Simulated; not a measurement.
The system is CO2.

```xyz
6
Lattice="2.6359 -2.3874 0.0000 2.6359 2.3874 0.0000 0.0000 0.0000 6.5872" Properties=species:S:1:pos:R:3 pbc="T T T"
O     2.6359    0.9239    4.0060
O     2.6359   -0.9239    2.5811
O     2.6359    1.4635    0.7124
O     2.6359   -1.4635    5.8747
C     2.6359    0.0000    3.2936
C     0.0000    0.0000    0.0000
```

The cell comes from a database or a generator and needn't be the stable form of this composition.

Base run:

| Quantity | Value |
| --- | --- |
| Program | unnamed code |
| Functional | PBEsol |
| Potentials or basis | all-electron LAPW, scalar-relativistic |
| Cutoff | 801 eV (chosen from the basis error) |
| Basis error allowed | 0.002 eV/atom |
| k mesh | 8 × 8 × 4 |
| Occupations | fermi-dirac, width 0.05 eV |
| Spin | no spin polarisation |

Its results: band gap on the k mesh 6.55 eV, indirect (least direct gap 7.11 eV); pressure 1.0 GPa; largest force 0.042 eV/Å.

Problem. The run is repeated on the same cell with these changes: functional from PBEsol to r2SCAN. What comes out?

Solution. Band gap on the k mesh 7.25 eV, indirect (least direct gap 7.82 eV); pressure -1.8 GPa; largest force 0.768 eV/Å.

r2SCAN gives the wider gap, since meta-GGAs in the generalised Kohn-Sham scheme recover part of the derivative discontinuity.

Wall-clock times with 6 atoms in the input: PBEsol band structure, 36 s; r2SCAN band structure, 37 s. They ran on 4 threads of Intel Xeon 6975P-C (Granite Rapids). Launch command: `dft run input.yaml --threads 4 --pin off --max-ram 12288MiB --backend cpu --events-out ev --progress --plain --runs-dir out`. This isn't a like-for-like benchmark. The hosts were shared, so the times are rough. The program was a development build.
